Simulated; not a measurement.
Li3Sb: all-electron results

```
CELL_PARAMETERS angstrom
0.00000 3.27950 3.27950
3.27950 0.00000 3.27950
3.27950 3.27950 0.00000
ATOMIC_POSITIONS crystal
Li 0.50000 0.50000 0.50000
Li 0.25000 0.25000 0.25000
Li 0.75000 0.75000 0.75000
Sb 0.00000 0.00000 0.00000
```

Atom numbers follow the list: Li1, Li2, Li3, Sb4.

The cell comes from COD entry 1011380, which wasn't checked; take it as a given geometry. It is an old determination, and later ones may differ.

Spin–orbit coupling is left out, though it moves levels of the heavy atoms by tenths of an eV or more.

Levels of theory: DFT, LDA, all-electron LAPW, scalar-relativistic; DFT, LDA, PAW with the program's default frozen-core files, scalar-relativistic.

For LAPW: a Γ-centred 11×11×11 k mesh, Fermi–Dirac smearing of 0.08 eV, basis error target 0.5 meV/atom, no spin polarisation. PAW takes a cutoff of 420 eV at this cell (files made with PBE, cores remade for this functional). The runs share mesh, smearing and spin set-up. Values come from LAPW unless marked.

```yaml
Pressure_at_this_cell: -2.59 GPa
Band_gap: 0.73 eV, indirect from the line K (0.375, 0.375, 0.75)–Γ to X (0.5, 0, 0.5)
Volume_per_atom: 17.64 Å³
```

(1) Predict this quantity. Bader charges (from the PAW run).

(2) Löwdin charges (with 0.26 e of the cell spilling out of the atomic basis, so their sizes and signs hang on that basis): what does the calculation give?

(3) Smallest direct gap on the path: what does the calculation give?

Answers

(1) Li1 +0.84, Li2 +0.82, Sb4 -2.47 e.

(2) Li1 0.57, Li2 0.56, Sb4 -1.43 e.

(3) 2.21 eV.

Run times: of two timed runs behind this (inputs of 4 atoms), the shorter took 12 s of wall time and the longer 20 s, on one thread of Intel Xeon 6975P-C (Granite Rapids). Launch command: `dft run input.yaml --threads 1 --pin off --max-ram 4096MiB --backend cpu --events-out ev --progress --plain --runs-dir out`. The hosts were shared, so the times are rough. The program was a development build.
